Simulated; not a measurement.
This was printed by a script on the program, Python API, for a single point of Al2O3, space group C2/c. What did the script look like? Use: r2SCAN, PAW, the default cutoff (500 eV here), 4×4×4 k-points, fixed occupations.

`POSCAR`
```text
Al2O3
1.0
   4.43347718   -2.86989632    0.00000000
   4.43347718    2.86989632    0.00000000
  -2.18855244    0.00000000    4.65785657
Al O
4 6
Direct
   0.07274900    0.25797600    0.58104300
   0.92725100    0.74202400    0.41895700
   0.25797600    0.07274900    0.08104300
   0.74202400    0.92725100    0.91895700
   0.18062200    0.39268600    0.35495300
   0.04264200    0.95735800    0.25000000
   0.60731400    0.81937800    0.14504700
   0.81937800    0.60731400    0.64504700
   0.95735800    0.04264200    0.75000000
   0.39268600    0.18062200    0.85495300
```

`python al2o3.py` gives:
```text
DeckWarning: basis.ecutwfc = 500 eV, auto-derived from the records' recommended cutoffs: set by Al (their level for a meta-GGA)
plan: 34 bands, 24 k-points, plane waves [2988, 3025] grid [40, 40, 40]
F = E - TS                -5589.17308 eV
E                         -5589.17308 eV
Harris-Foulkes            -5589.17308 eV
Fermi level                   3.16273 eV
gap on the k mesh: 5.251 eV
lowest empty less highest filled band, by band count: 5.251 eV
accepted
```
(Warnings from the package without file and line.)

One script that gives this output:

`al2o3.py`
```python
# -*- coding: utf-8 -*-
import dft
from ase.io import read


def main():
    atoms = read('POSCAR', format='vasp')
    system = dft.Crystal.from_ase(atoms)

    setup = (
        system.calculation()
        .functional('r2SCAN')
        .occupations('fixed')
        .pseudopotentials('paw')
        .kpoints(4)
        .band_table()
    )
    planned = setup.session().plan(threads=1)
    facts = planned.describe()
    print('plan:', facts['n_bands'], 'bands,', len(facts['kpoints_frac']), 'k-points, plane waves', facts['n_pw_range'], 'grid', facts['fft_dense'])
    outcome = planned.execute()
    summary = outcome.report

    print('%-22s %14.5f eV' % ('F = E - TS', summary['free_energy_ev']))
    print('%-22s %14.5f eV' % ('E', summary['internal_energy_ev']))
    print('%-22s %14.5f eV' % ('Harris-Foulkes', summary['harris_foulkes_ev']))
    print('%-22s %14.5f eV' % ('Fermi level', summary['fermi_energy_ev']))

    gap = None if 'band_edges_ev' not in summary else summary['band_edges_ev'][1] - summary['band_edges_ev'][0]
    print('gap on the k mesh:', 'withheld (metal, or smearing too wide to tell)' if gap is None else f'{gap:.3f} eV')
    print('lowest empty less highest filled band, by band count:', round(summary['gap_by_band_count_ev'], 3), 'eV')

    problems = list(summary['published_state_doubts'])
    if not summary['converged'] or summary.get('closed_by') != 'deck_thresholds':
        problems.append('loop closed by ' + str(summary.get('closed_by')))
    print('accepted' if not problems else f'check before use: {problems}')


if __name__ == '__main__':
    main()
```

Caveats:
- Total energies depend on the potentials; only differences at equal settings carry meaning. A total without «per atom» is that of the cell as typed.
- Semilocal gaps usually lie well under measured ones.
- Under fixed occupations the level called the Fermi level is the highest filled one on the SCF mesh; off the mesh a filled band can lie a little above it.
- Only differences from the Fermi energy are physical; the zero of the scale is a convention.
- The structure comes from a database of computed cells and needn't be a stable or known phase.
- Levels are Kohn-Sham eigenvalues on this mesh.
- Wall time of the script: 14 s on 1 thread of Arm Neoverse V1 (shared host), peak memory 0.7 GiB.

(A comment or docstring line of the script was reworded after the run, the code is as it ran; lines on the test bed's own set-up are left out of the output.)
